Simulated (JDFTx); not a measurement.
# MnO (Fm-3m) in JDFTx: equation of state

How stiff is MnO in PBEsol, and what volume does it want? The cell is scaled to several volumes.

Everything below comes from runs of JDFTx 1.7.0 (patched build). Logs are shortened: lines on timing, memory, paths and dates and some standing lists are left out, and cuts for length are marked. The log counts tension as positive stress, the text compression.

## (1) The crystal as given

The structure is cubic, space group Fm-3m (No. 225). The conventional cell has a = 4.448 Å, b = 4.448 Å, c = 4.448 Å, α = 90.00°, β = 90.00°, γ = 90.00°. Mn (site symmetry m-3m) is surrounded by 6 O at 2.22 Å. Around O (site symmetry m-3m) lie 6 Mn at 2.22 Å.

The cell is a database's computed one.

## (2) Equation of state, PBEsol, collinear spin, ferromagnetic start, 10.34 Å³/atom (volume scaled by 0.94)

MnO.in

```
lattice \
    0.0000000000     4.1167855452     4.1167855452 \
    4.1167855452     0.0000000000     4.1167855452 \
    4.1167855452     4.1167855452     0.0000000000
coords-type Lattice
ion Mn     0.0000000000     0.0000000000     0.0000000000 1
ion O      0.5000000000     0.5000000000     0.5000000000 1

ion-species pseudo/Mn.upf
ion-species pseudo/O.upf
elec-cutoff 48 384
elec-ex-corr gga-PBEsol
kpoint-folding 10 10 10
elec-smearing Fermi 0.0018374661
elec-n-bands 19
spintype z-spin
initial-magnetic-moments Mn 4
elec-initial-magnetization 4 no
electronic-SCF nIterations 100 energyDiffThreshold 1e-09
electronic-minimize nIterations 30 energyDiffThreshold 1e-7
forces-output-coords Cartesian

dump-name run.$VAR
dump End Ecomponents EigStats BandEigs Kpoints Forces Stress
```

Potentials or basis: PseudoDojo-SR-PBEsol-0.4.1-standard with smoothed tails.

Started as:

```sh
$ jdftx -c 1 -i MnO.in -o MnO.out
```

Output:

```text
*************** JDFTx 1.7.0 (patched build) ***************

Input parsed successfully to the following command list (including defaults):
[... the input with its defaults ...]

---------- Setting up symmetries ----------

Found 48 point-group symmetries of the bravais lattice
Found 48 space-group symmetries with basis
Applied RMS atom displacement 0 bohrs to make symmetries exact.

---------- Initializing the Grid ----------
R =
[            0      4.11679      4.11679  ]
[      4.11679            0      4.11679  ]
[      4.11679      4.11679            0  ]
unit cell volume = 139.542
G =
[  -0.763118   0.763118   0.763118  ]
[   0.763118  -0.763118   0.763118  ]
[   0.763118   0.763118  -0.763118  ]
Minimum fftbox size, Smin = [  52  52  52  ]
Chosen fftbox size, S = [  54  54  54  ]

---------- Initializing tighter grid for wavefunction operations ----------
R =
[            0      4.11679      4.11679  ]
[      4.11679            0      4.11679  ]
[      4.11679      4.11679            0  ]
unit cell volume = 139.542
G =
[  -0.763118   0.763118   0.763118  ]
[   0.763118  -0.763118   0.763118  ]
[   0.763118   0.763118  -0.763118  ]
Minimum fftbox size, Smin = [  40  40  40  ]
Chosen fftbox size, S = [  40  40  40  ]

---------- Exchange Correlation functional ----------
Initalized PBEsol GGA exchange.
Initalized PBEsol GGA correlation.

---------- Setting up pseudopotentials ----------
Width of ionic core gaussian charges (only for fluid interactions / plotting) set to 0

Reading pseudopotential file 'pseudo/Mn.upf':
  'Mn' pseudopotential, 'PBESOL' functional
  Generated using ONCVPSP code by D. R. Hamann
  15 valence electrons, 4 orbitals, 6 projectors, 1001 radial grid points, with lMax = 2
    3S    l: 0   occupation:  2.0   eigenvalue: -3.147368
    3P    l: 1   occupation:  6.0   eigenvalue: -2.002196
    3D    l: 2   occupation:  5.0   eigenvalue: -0.249683
    4S    l: 0   occupation:  2.0   eigenvalue: -0.188339
  Core radius for overlap checks: 1.55 bohrs.

Reading pseudopotential file 'pseudo/O.upf':
  'O' pseudopotential, 'PBESOL' functional
  Generated using ONCVPSP code by D. R. Hamann
  6 valence electrons, 2 orbitals, 5 projectors, 936 radial grid points, with lMax = 2
    2S    l: 0   occupation:  2.0   eigenvalue: -0.874950
    2P    l: 1   occupation:  4.0   eigenvalue: -0.329796
  Core radius for overlap checks: 1.39 bohrs.

Initialized 2 species with 2 total atoms.

Folded 1 k-points by 10x10x10 to 1000 k-points.

---------- Setting up k-points, bands, fillings ----------
Reduced to 47 k-points under symmetry.
Computing the number of bands and number of electrons
Calculating initial fillings.
nElectrons:  21.000000   nBands: 19   nStates: 94

----- Setting up reduced wavefunction bases (one per k-point) -----
average nbasis = 2216.693 , ideal nbasis = 2216.463

---------- Setting up ewald sum ----------
Optimum gaussian width for ewald sums = 1.869773 bohr.
Real space sum over 1331 unit cells with max indices [  5  5  5  ]
Reciprocal space sum over 2197 terms with max indices [  6  6  6  ]

---------- Allocating electronic variables ----------
Initializing wave functions:  linear combination of atomic orbitals
Note: number of bands (19) exceeds available atomic orbitals (14)
Mn (M=4) pseudo-atom majority spin occupations:   s ( 1 0.5 )  p ( 3 )  d ( 5 )
Mn (M=4) pseudo-atom minority spin occupations:   s ( 1 0 )  p ( 3 )  d ( 1.5 )
O pseudo-atom occupations:   s ( 2 )  p ( 4 )
	FillingsUpdate:  mu: +1.351465101  nElectrons: 21.000000  magneticMoment: [ Abs: 0.39686  Tot: +0.39686 ]
LCAOMinimize: Iter:   0  F: -108.2775297230326430  |grad|_K:  2.278e-02  alpha:  1.000e+00
	FillingsUpdate:  mu: +0.789991242  nElectrons: 21.000000  magneticMoment: [ Abs: 2.92338  Tot: +2.92338 ]
LCAOMinimize: Iter:   1  F: -119.3401755382376024  |grad|_K:  1.571e-02  alpha:  2.571e-01  linmin: -1.883e-01  cgtest:  2.489e-01
	FillingsUpdate:  mu: +0.492486138  nElectrons: 21.000000  magneticMoment: [ Abs: 3.88682  Tot: +3.88682 ]
[... 26 lines of inner loops ...]
LCAOMinimize: Iter:  11  F: -119.8212412986907935  |grad|_K:  4.340e-06  alpha:  6.640e-01  linmin: -8.616e-05  cgtest:  9.153e-04
	FillingsUpdate:  mu: +0.543192808  nElectrons: 21.000000  magneticMoment: [ Abs: 4.56381  Tot: +4.56381 ]
LCAOMinimize: Iter:  12  F: -119.8212414266894825  |grad|_K:  1.473e-06  alpha:  4.004e-01  linmin: -2.388e-05  cgtest: -2.794e-03
LCAOMinimize: Converged (|Delta F|<1.000000e-06 for 2 iters).

-------- Electronic minimization -----------
Will mix electronic density at each iteration.
	FillingsUpdate:  mu: +0.543192808  nElectrons: 21.000000  magneticMoment: [ Abs: 4.56381  Tot: +4.56381 ]
	FillingsUpdate:  mu: +0.540302810  nElectrons: 21.000000  magneticMoment: [ Abs: 4.56381  Tot: +4.56381 ]
SCF: Cycle:  0   F: -119.841582952193207   dF: -2.034e-02   |Residual|: 6.284e-02   |deigs|: 7.065e-02
	FillingsUpdate:  mu: +0.530644845  nElectrons: 21.000000  magneticMoment: [ Abs: 4.52465  Tot: +4.52449 ]
SCF: Cycle:  1   F: -119.843435988331819   dF: -1.853e-03   |Residual|: 2.363e-02   |deigs|: 1.100e-02
	FillingsUpdate:  mu: +0.529048559  nElectrons: 21.000000  magneticMoment: [ Abs: 4.57872  Tot: +4.57855 ]
SCF: Cycle:  2   F: -119.843557041281841   dF: -1.211e-04   |Residual|: 8.698e-03   |deigs|: 2.201e-03
	FillingsUpdate:  mu: +0.529637861  nElectrons: 21.000000  magneticMoment: [ Abs: 4.59984  Tot: +4.59971 ]
SCF: Cycle:  3   F: -119.843560368935997   dF: -3.328e-06   |Residual|: 4.067e-03   |deigs|: 1.004e-03
	FillingsUpdate:  mu: +0.529822597  nElectrons: 21.000000  magneticMoment: [ Abs: 4.60813  Tot: +4.60798 ]
SCF: Cycle:  4   F: -119.843566669974194   dF: -6.301e-06   |Residual|: 2.039e-03   |deigs|: 4.112e-04
	FillingsUpdate:  mu: +0.529964010  nElectrons: 21.000000  magneticMoment: [ Abs: 4.60764  Tot: +4.60751 ]
SCF: Cycle:  5   F: -119.843567108777648   dF: -4.388e-07   |Residual|: 5.399e-04   |deigs|: 2.159e-04
	FillingsUpdate:  mu: +0.529984102  nElectrons: 21.000000  magneticMoment: [ Abs: 4.60590  Tot: +4.60576 ]
SCF: Cycle:  6   F: -119.843567146853857   dF: -3.808e-08   |Residual|: 1.627e-04   |deigs|: 1.124e-04
	FillingsUpdate:  mu: +0.530000653  nElectrons: 21.000000  magneticMoment: [ Abs: 4.60566  Tot: +4.60553 ]
SCF: Cycle:  7   F: -119.843567152244958   dF: -5.391e-09   |Residual|: 7.632e-05   |deigs|: 1.023e-04
	FillingsUpdate:  mu: +0.530003762  nElectrons: 21.000000  magneticMoment: [ Abs: 4.60568  Tot: +4.60555 ]
SCF: Cycle:  8   F: -119.843567153456902   dF: -1.212e-09   |Residual|: 1.579e-05   |deigs|: 9.803e-05
	FillingsUpdate:  mu: +0.530002025  nElectrons: 21.000000  magneticMoment: [ Abs: 4.60569  Tot: +4.60556 ]
SCF: Cycle:  9   F: -119.843567153741347   dF: -2.844e-10   |Residual|: 5.053e-06   |deigs|: 8.004e-05
	FillingsUpdate:  mu: +0.530001559  nElectrons: 21.000000  magneticMoment: [ Abs: 4.60570  Tot: +4.60556 ]
SCF: Cycle: 10   F: -119.843567153805125   dF: -6.378e-11   |Residual|: 2.125e-06   |deigs|: 6.483e-05
SCF: Converged (|Delta E|<1.000000e-09 for 2 iters).

Setting wave functions to eigenvectors of Hamiltonian

# Stress tensor in Cartesian coordinates [Eh/a0^3]:
[  2.93843e-05            0            0  ]
[            0  2.93843e-05            0  ]
[            0            0  2.93843e-05  ]

# Ionic positions in lattice coordinates:
ion Mn   0.000000000000000   0.000000000000000   0.000000000000000 1
ion O   0.500000000000000   0.500000000000000   0.500000000000000 1

# Forces in Cartesian coordinates:
force Mn  -0.000000000000000  -0.000000000000000  -0.000000000000000 1
force O  -0.000000000000000  -0.000000000000000  -0.000000000000000 1

# Energy components:
   Eewald =      -84.5806093931818452
       EH =       30.7958059350828570
     Eloc =      -98.7180406665241179
      Enl =      -10.2242388959327446
      Exc =      -22.3708365645339526
 Exc_core =        5.4350120957467150
       KE =       59.8197173167357192
-------------------------------------
     Etot =     -119.8431901726073789
       TS =        0.0003769811977529
-------------------------------------
        F =     -119.8435671538051253

IonicMinimize: Iter:   0  F: -119.843567153805125  |grad|_K:  8.032e-42
IonicMinimize: Converged (|grad|_K<1.000000e-04).

#--- Lowdin population analysis ---
# oxidation-state Mn +1.114
# magnetic-moments Mn +4.343
# oxidation-state O -0.993
# magnetic-moments O +0.252

Dumping 'run.eigStats' ...
	eMin: -2.451946 at state 0 ( [ +0.000000 +0.000000 +0.000000 ] spin 1 )
	HOMO: +0.529777 at state 33 ( [ +0.100000 +0.200000 +0.500000 ] spin 1 )
	mu  : +0.530002
	LUMO: +0.530754 at state 26 ( [ +0.000000 +0.300000 -0.300000 ] spin 1 )
	eMax: +1.507252 at state 74 ( [ +0.000000 +0.400000 +0.400000 ] spin -1 )
	HOMO-LUMO gap: +0.000977
	Optical gap  : +0.004020 at state 10 ( [ +0.000000 +0.100000 +0.500000 ] spin 1 )
Done!
```

Run time: 1.7 min. Hardware: 1 thread of Intel Xeon 6975P-C (Granite Rapids), shared host; peak memory 0.21 GiB.

What came out:

```yaml
Free_energy: -3261.1096 eV
Pressure: -0.9 GPa
Band_gap_on_the_k_mesh: none (metal or under the smearing width)
Net_moment: 4.61 μB per cell
Absolute_moment: 4.61 μB per cell
Site_moments: Mn +4.34; O +0.25 μB
Loewdin_charges: Mn +1.11; O -0.99 e
```

Caveat: a cell with one magnetic atom can't hold antiferromagnetic order, which such compounds often take; semilocal functionals often make such compounds metallic where correlation or magnetic order opens a gap, which also shifts bond lengths.

## (3) Equation of state, PBEsol, collinear spin, ferromagnetic start, 10.56 Å³/atom (volume scaled by 0.96)

MnO.in: that of step 2 with these lines changed.

```diff
@@ -1,5 +1,5 @@
 lattice \
-    0.0000000000     4.1167855452     4.1167855452 \
-    4.1167855452     0.0000000000     4.1167855452 \
-    4.1167855452     4.1167855452     0.0000000000
+    0.0000000000     4.1457779479     4.1457779479 \
+    4.1457779479     0.0000000000     4.1457779479 \
+    4.1457779479     4.1457779479     0.0000000000
 coords-type Lattice
```

Potentials or basis: PseudoDojo-SR-PBEsol-0.4.1-standard with smoothed tails.

Started as:

```sh
$ jdftx -c 1 -i MnO.in -o MnO.out
```

Run time: 1.8 min. Hardware: 1 thread of Intel Xeon 6975P-C (Granite Rapids), shared host; peak memory 0.22 GiB.

It converged, with:

```yaml
Free_energy: -3261.1044 eV
Pressure: -2.8 GPa
Band_gap_on_the_k_mesh: none (metal or under the smearing width)
Net_moment: 4.69 μB per cell
Absolute_moment: 4.69 μB per cell
Site_moments: Mn +4.41; O +0.26 μB
Loewdin_charges: Mn +1.13; O -1.00 e
```

Caveat: a cell with one magnetic atom can't hold antiferromagnetic order, which such compounds often take; semilocal functionals often make such compounds metallic where correlation or magnetic order opens a gap, which also shifts bond lengths.

## (4) Equation of state, PBEsol, collinear spin, ferromagnetic start, 10.78 Å³/atom (volume scaled by 0.98)

MnO.in: that of step 3 with these lines changed.

```diff
@@ -1,5 +1,5 @@
 lattice \
-    0.0000000000     4.1457779479     4.1457779479 \
-    4.1457779479     0.0000000000     4.1457779479 \
-    4.1457779479     4.1457779479     0.0000000000
+    0.0000000000     4.1743704235     4.1743704235 \
+    4.1743704235     0.0000000000     4.1743704235 \
+    4.1743704235     4.1743704235     0.0000000000
 coords-type Lattice
```

Started as:

```sh
$ jdftx -c 1 -i MnO.in -o MnO.out
```

It took 1.8 min on 1 thread of Intel Xeon 6975P-C (Granite Rapids), shared host; peak memory 0.22 GiB.

Results (log left out):

| Quantity | Value |
| --- | --- |
| Free energy | -3261.0948 eV |
| Pressure | -4.4 GPa |
| Band gap on the k mesh | none (metal or under the smearing width) |
| Net moment | 4.77 μB per cell |
| Absolute moment | 4.77 μB per cell |
| Site moments | Mn +4.49; O +0.27 μB |
| Loewdin charges | Mn +1.14; O -1.02 e |

Caveat: a cell with one magnetic atom can't hold antiferromagnetic order, which such compounds often take; semilocal functionals often make such compounds metallic where correlation or magnetic order opens a gap, which also shifts bond lengths.

## (5) Equation of state, PBEsol, collinear spin, ferromagnetic start, 11.00 Å³/atom

MnO.in: that of step 4 with these lines changed.

```diff
@@ -1,5 +1,5 @@
 lattice \
-    0.0000000000     4.1743704235     4.1743704235 \
-    4.1743704235     0.0000000000     4.1743704235 \
-    4.1743704235     4.1743704235     0.0000000000
+    0.0000000000     4.2025764847     4.2025764847 \
+    4.2025764847     0.0000000000     4.2025764847 \
+    4.2025764847     4.2025764847     0.0000000000
 coords-type Lattice
```

Started as:

```sh
$ jdftx -c 1 -i MnO.in -o MnO.out
```

Wall time 1.9 min (1 thread of Intel Xeon 6975P-C (Granite Rapids), shared host); peak memory 0.22 GiB.

The run converged. Its results:

| Item | Value |
| --- | --- |
| Free energy | -3261.0796 eV |
| Pressure | -6.8 GPa |
| Band gap on the k mesh | none (metal or under the smearing width) |
| Net moment | 4.80 μB per cell |
| Absolute moment | 4.80 μB per cell |
| Site moments | Mn +4.52; O +0.27 μB |
| Loewdin charges | Mn +1.15; O -1.02 e |

Caveat: a cell with one magnetic atom can't hold antiferromagnetic order, which such compounds often take; semilocal functionals often make such compounds metallic where correlation or magnetic order opens a gap, which also shifts bond lengths.

## (6) Equation of state, PBEsol, collinear spin, ferromagnetic start, 11.22 Å³/atom (volume scaled by 1.02)

MnO.in: that of step 5 with these lines changed.

```diff
@@ -1,5 +1,5 @@
 lattice \
-    0.0000000000     4.2025764847     4.2025764847 \
-    4.2025764847     0.0000000000     4.2025764847 \
-    4.2025764847     4.2025764847     0.0000000000
+    0.0000000000     4.2304089282     4.2304089282 \
+    4.2304089282     0.0000000000     4.2304089282 \
+    4.2304089282     4.2304089282     0.0000000000
 coords-type Lattice
```

Potentials or basis: PseudoDojo-SR-PBEsol-0.4.1-standard with smoothed tails.

Started as:

```sh
$ jdftx -c 1 -i MnO.in -o MnO.out
```

It took 1.9 min on 1 thread of Intel Xeon 6975P-C (Granite Rapids), shared host; peak memory 0.23 GiB.

It converged, with:

| Item | Value |
| --- | --- |
| Free energy | -3261.0576 eV |
| Pressure | -9.1 GPa |
| Band gap on the k mesh | none (metal or under the smearing width) |
| Net moment | 4.82 μB per cell |
| Absolute moment | 4.82 μB per cell |
| Site moments | Mn +4.54; O +0.26 μB |
| Loewdin charges | Mn +1.15; O -1.03 e |

Caveat: a cell with one magnetic atom can't hold antiferromagnetic order, which such compounds often take; semilocal functionals often make such compounds metallic where correlation or magnetic order opens a gap, which also shifts bond lengths.

## (7) Equation of state, PBEsol, collinear spin, ferromagnetic start, 11.44 Å³/atom (volume scaled by 1.04)

MnO.in: that of step 6 with these lines changed.

```diff
@@ -1,5 +1,5 @@
 lattice \
-    0.0000000000     4.2304089282     4.2304089282 \
-    4.2304089282     0.0000000000     4.2304089282 \
-    4.2304089282     4.2304089282     0.0000000000
+    0.0000000000     4.2578798857     4.2578798857 \
+    4.2578798857     0.0000000000     4.2578798857 \
+    4.2578798857     4.2578798857     0.0000000000
 coords-type Lattice
```

Started as:

```sh
$ jdftx -c 1 -i MnO.in -o MnO.out
```

Wall time 1.8 min (1 thread of Intel Xeon 6975P-C (Granite Rapids), shared host); peak memory 0.23 GiB.

The run converged. Its results:

```yaml
Free_energy: -3261.0303 eV
Pressure: -10.8 GPa
Band_gap_on_the_k_mesh: none (metal or under the smearing width)
Net_moment: 4.86 μB per cell
Absolute_moment: 4.86 μB per cell
Site_moments: Mn +4.58; O +0.26 μB
Loewdin_charges: Mn +1.16; O -1.03 e
```

Caveat: a cell with one magnetic atom can't hold antiferromagnetic order, which such compounds often take; semilocal functionals often make such compounds metallic where correlation or magnetic order opens a gap, which also shifts bond lengths.

## (8) Equation of state, PBEsol, collinear spin, ferromagnetic start, 11.66 Å³/atom (volume scaled by 1.06)

MnO.in: that of step 7 with these lines changed.

```diff
@@ -1,5 +1,5 @@
 lattice \
-    0.0000000000     4.2578798857     4.2578798857 \
-    4.2578798857     0.0000000000     4.2578798857 \
-    4.2578798857     4.2578798857     0.0000000000
+    0.0000000000     4.2850008711     4.2850008711 \
+    4.2850008711     0.0000000000     4.2850008711 \
+    4.2850008711     4.2850008711     0.0000000000
 coords-type Lattice
```

Started as:

```sh
$ jdftx -c 1 -i MnO.in -o MnO.out
```

Run time: 1.9 min. Hardware: 1 thread of Intel Xeon 6975P-C (Granite Rapids), shared host; peak memory 0.24 GiB.

The run converged. Its results:

* Free energy: -3260.9989 eV
* Pressure: -12.2 GPa
* Band gap on the k mesh: none (metal or under the smearing width)
* Net moment: 4.91 μB per cell
* Absolute moment: 4.91 μB per cell
* Site moments: Mn +4.62; O +0.27 μB
* Loewdin charges: Mn +1.17; O -1.04 e

Caveat: a cell with one magnetic atom can't hold antiferromagnetic order, which such compounds often take; semilocal functionals often make such compounds metallic where correlation or magnetic order opens a gap, which also shifts bond lengths.

## (9) Equation of state, PBEsol, collinear spin, ferromagnetic start

Potentials or basis: PseudoDojo-SR-PBEsol-0.4.1-standard with smoothed tails.

This step only gathers the single runs of the series.

Results:

```
Equilibrium volume : 10.27 Å³/atom (rough: see the caveat)
Bulk modulus       : 94 GPa (rough)
```

Energy against volume, from the lowest point:
```csv
volume (Å³/atom),energy (meV/atom)
10.339,0.00
10.559,2.58
10.779,7.40
10.999,15.02
11.219,25.97
11.439,39.63
11.659,55.35
```

Caveat: the minimum lies near or beyond the end of the volumes run; the fit is doubtful: noisy points or a state that changes with volume.
